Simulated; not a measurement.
**Tl2S: convergence with smearing width**

The system is Tl2S.

```
CELL_PARAMETERS angstrom
4.05000 0.00000 0.00000
-2.02500 3.50740 0.00000
0.00000 0.00000 6.06333
ATOMIC_POSITIONS crystal
Tl 0.66667 0.33333 0.27420
Tl 0.33333 0.66667 0.72580
S 0.00000 0.00000 0.00000
```

The cell comes from a database or a generator and needn't be the stable form of this composition.

```yaml
Program: an electronic-structure code
Task: convergence study
Functional: r2SCAN
Potentials_or_basis: built-in PAW
Cutoff: "500 eV (not typed: the program's choice for these potentials)"
k_mesh: 6 × 6 × 4
Occupations: cold, width 0.3 eV
Spin: no spin polarisation
```

These are the settings of the first run; the series varies smearing width, with any setting tied to it.

Hardware: 2 threads of Intel(R) Xeon(R) Processor @ 2.50GHz (Skylake/Cascade Lake), with other jobs on the host.

**Question.** The values tried are 0.3 eV, 0.2 eV, 0.15 eV, 0.1 eV, 0.05 eV, 0.025 eV, 0.01 eV, 0.005 eV, loosest first. From which on does the largest force stay within 0.005 eV/Å of the tightest run that finished?

**Answer.** From 0.05 eV on.

```tsv
smearing width	energy less the tightest run, at zero smearing (meV/atom)	pressure (GPa)	largest force (eV/Å)	SCF cycles	CPU time (s)	peak memory (GiB)
0.3 eV	0.16	2.60	0.110	8	12	0.55
0.2 eV	0.14	2.63	0.103	7	11	0.55
0.15 eV	0.02	2.66	0.097	7	11	0.55
0.1 eV	-0.09	2.69	0.091	7	11	0.55
0.05 eV	-0.08	2.66	0.097	7	11	0.55
0.025 eV	-0.03	2.66	0.098	7	11	0.56
0.01 eV	-0.01	2.66	0.098	8	12	0.55
0.005 eV	0.00	2.66	0.098	8	12	0.56
```

Against the tightest run, the energy stays within 1 meV/atom from 0.3 eV on; the pressure stays within 0.1 GPa from 0.3 eV on. Narrower smearing needs a denser k mesh, so at a fixed mesh the narrowest width isn't the most accurate. The tightest run that finished is the yardstick and may itself not be fully converged.

Caveat, for the tightest run too: the PAW data sets come from PBE, with cores solved anew for the run's functional, which leaves a small shift of forces and pressure. The run has no spin-orbit coupling, so splittings on Tl are missing.
